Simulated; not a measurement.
Input and command of a calculation (plane waves; scalar-relativistic PAW potentials unless the input names others):

```yaml
crystal:
  lattice:
    - [0.0, 3.10005, 3.10005]
    - [3.10005, 0.0, 3.10005]
    - [3.10005, 3.10005, 0.0]
  atoms:
    - { symbol: Ba, position: [-0.145158949, 0.0483863163, -0.0483863163] }
    - { symbol: F, position: [0.25, 0.25, 0.25] }
    - { symbol: F, position: [0.75, 0.75, 0.75] }
basis:
  ecutwfc: 500
kpoints:
  mp_grid: { grid: [6, 6, 6] }
hamiltonian:
  xc: r2scan
  pseudopotentials: { kind: nc }
scf:
  occupations: { method: gaussian, width: 0.05 }
  max_iter: 80
output:
  forces: true
  eigenvalues: true
  stress: true
magnetization:
  spin_polarized: true
  spin_orbit: true
```

```bash
dft run input.yaml --threads 1 --pin off --max-ram 1228MiB --backend cpu --events-out ev --progress --plain --runs-dir out
```

**Question.** Will this input run?

**Answer.** The program refuses it, because of spin-orbit coupling on scalar files and without noncollinear: true (magnetization: not typed → {"spin_polarized": true, "spin_orbit": true}; hamiltonian.pseudopotentials: not typed → {"kind": "nc"}). Without those keys it is accepted.

Abridged log:
```
Error: 2 input errors — fix all and re-run
  1. inconsistent input (magnetization.spin_orbit, magnetization.noncollinear): true requires noncollinear: true — spin–orbit coupling acts on 2-spinor wavefunctions; set both flags
  2. inconsistent input (magnetization.spin_orbit, hamiltonian.pseudopotentials.kind): true requires a fully-relativistic hamiltonian.pseudopotentials.kind (nc_fr or paw_fr), or kind: all_electron without datasets and paw, which then solves Dirac's equation on LAPW. paw_fr resolves this project's PAW files (source: dft) by j as it reads them
```